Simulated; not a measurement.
## Course of a relaxation: Ti3AlC2

The guess for Ti3AlC2 was made by a generator: random cell by space group and Wyckoff sites (Cmmm, No. 65). Lengths were set from tabulated atomic sizes, so they are only a guess.

```yaml
crystal:
  lattice:
    - [2.28650, -2.55683, 0.00000]
    - [2.28650, 2.55683, 0.00000]
    - [0.00000, 0.00000, 7.14804]
  atoms:
    - { symbol: Ti, position: [0.00000, 0.00000, 0.72213] }
    - { symbol: Ti, position: [0.00000, 0.00000, 0.27787] }
    - { symbol: Ti, position: [0.50000, 0.50000, 0.00000] }
    - { symbol: Al, position: [0.00000, 0.00000, 0.00000] }
    - { symbol: C, position: [0.50000, 0.00000, 0.00000] }
    - { symbol: C, position: [0.00000, 0.50000, 0.00000] }
```

Theory: DFT PBE, scalar-relativistic, plane waves, PAW. Cutoff 420 eV, Gaussian smearing, Γ-centred meshes. Cell and atoms relax first on a coarse mesh and then on a finer one. In between, the cell is made exact in the group found at 0.06 Å. In metals the finer mesh still leaves noise of several meV/atom or more. The steps can't lower the symmetry of their start. No spin polarisation in the relaxation; trial moments died out in a coarse test.

Steps on the 6×6×4 mesh (6 atoms, 13 steps). The free energy counts from the last step; some steps are skipped; the plane-wave basis is renewed at times, which shifts energy and pressure.

```csv
step,ΔF (meV/atom),V (Å³/atom),P (GPa),largest force component (eV/Å)
1,1932.7,13.93,80.72,7.202
2,1001.5,15.38,46.46,3.910
4,170.7,18.01,8.62,1.720
5,86.4,18.77,1.32,1.288
6,158.6,18.25,7.01,7.286
8,50.1,18.93,-0.23,0.049
9,50.0,18.88,0.08,0.008
10,7.3,18.88,2.83,0.028
12,0.5,19.43,0.01,0.014
13,0.0,19.43,0.01,0.014
```

The relaxed structure, after a last relaxation on the converged mesh:

```
CELL_PARAMETERS angstrom
4.06115 0.00000 0.00000
0.00000 4.06115 0.00000
0.00000 0.00000 7.06763
ATOMIC_POSITIONS crystal
Ti 0.00000 0.00000 0.63694
Ti 0.00000 0.00000 0.36306
Ti 0.50000 0.50000 0.00000
Al 0.00000 0.00000 0.00000
C 0.50000 0.00000 0.00000
C 0.00000 0.50000 0.00000
```

The symmetry goes from Cmmm (No. 65) to P4/mmm (No. 123). The volume per atom grows by 39.5 %, from 13.9 to 19.4 Å³. The shortest distance goes from 1.72 Å (Al–C and Ti–C) to 1.94 Å (Ti–Ti). The energy falls by about 1.9 eV/atom (the start's value is from the coarse mesh). Ti on a site of symmetry 4mm has 1 Ti at 1.94 Å and 1 Al at 2.57 Å; Al has 4 C at 2.03 Å, 2 Ti at 2.57 Å and 4 Ti at 2.87 Å; C has 2 Al at 2.03 Å and 2 Ti at 2.03 Å; 1 more site not described.

| Item | Value |
| --- | --- |
| Volume per atom | 19.43 Å³ |
| Density | 2.77 g/cm³ |
| Energy over the elements | +1.19 eV/atom |
| Gap on the 10×10×6 mesh of the 6-atom cell | 0 eV (a metal) |

The zero of energy is the elements' standard structures at the same level; no fitted shifts are applied.

The last run used Gaussian smearing of 0.10 eV. The reference form of C is held partly by dispersion forces, which this level lacks. A structure relaxed within its symmetry needn't be a true minimum. In all, the 3 runs took 4.6 min on 1 thread of Arm Neoverse V2, on a shared host. Another cell of Ti3AlC2 relaxed alike, in P6_3/mmc (a cell as deposited in COD), lies 1.97 eV/atom lower, so this cell isn't the stable form at this level.
